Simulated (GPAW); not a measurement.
The system is Te2Mo.

```xyz
6
Lattice="3.5182 0.0000 0.0000 -1.7591 3.0469 0.0000 0.0000 0.0000 13.9736" Properties=species:S:1:pos:R:3 pbc="T T T"
Te    1.7591    1.0156    5.2960
Te    0.0000    2.0312   12.2828
Te    0.0000    2.0312    8.6776
Te    1.7591    1.0156    1.6908
Mo    1.7591    1.0156   10.4802
Mo    0.0000    2.0312    3.4934
```

* Program: GPAW 26.7.0
* Task: relaxation of cell and atoms
* Functional: PW91
* Potentials or basis: PAW data sets generated in the run's folder for this functional
* Cutoff: 600 eV
* Basis: pw
* k mesh: 5 × 5 × 2
* Occupations: fermi-dirac, width 0.05 eV
* Spin: no spin polarisation

At the start: pressure 2.4 GPa; volume 24.96 Å³/atom.

Q: Where does the relaxation end?

A: Over 14 steps the energy falls by 10.6 meV/atom and the volume is 27.12 Å³/atom (+8.6 %); space group P6_3/mmc (No. 194, to 0.05 Å).

The path:
| step | energy change (eV) | largest force (eV/Å) | pressure (GPa) | volume (Å³) |
| --- | --- | --- | --- | --- |
| 1 | 0.0000 | 0.0981 | 2.42 | 149.79 |
| 2 | -0.0061 | 0.0419 | 2.06 | 150.19 |
| 3 | -0.0218 | 0.1903 | 0.47 | 152.29 |
| 4 | -0.0248 | 0.2060 | 0.24 | 152.83 |
| 5 | -0.0371 | 0.1783 | -0.38 | 155.38 |
| 6 | -0.0413 | 0.0917 | -0.31 | 156.36 |
| 7 | -0.0427 | 0.0188 | -0.05 | 156.51 |
| 8 | -0.0433 | 0.0096 | 0.10 | 156.43 |
| 9 | -0.0448 | 0.0531 | 0.35 | 156.37 |
| 10 | -0.0477 | 0.0971 | 0.61 | 156.58 |
| 11 | -0.0529 | 0.1241 | 0.79 | 157.52 |
| 12 | -0.0590 | 0.0961 | 0.65 | 159.43 |
| 13 | -0.0628 | 0.0328 | 0.26 | 161.63 |
| 14 | -0.0635 | 0.0029 | 0.04 | 162.74 |

Final structure:
```
Te Mo
1.0
     3.55632    0.00000    0.00000
    -1.77816    3.07986    0.00000
     0.00000    0.00000   14.85814
Te Mo
4 2
Direct
  0.66667 0.33333 0.37126
  0.33333 0.66667 0.87126
  0.33333 0.66667 0.62874
  0.66667 0.33333 0.12874
  0.66667 0.33333 0.75000
  0.33333 0.66667 0.25000
```

Caveat: the k mesh is coarse; the real-space grid changes only in steps as the cell moves; this functional lacks dispersion, which binds the layers, so the pressure and a relaxed spacing across them are unreliable.

Time and hardware: the PW91 cell relaxation behind this (6 atoms in its input) took 12 min of wall time on one thread of Arm Neoverse V2. The host was shared, so the time is rough.
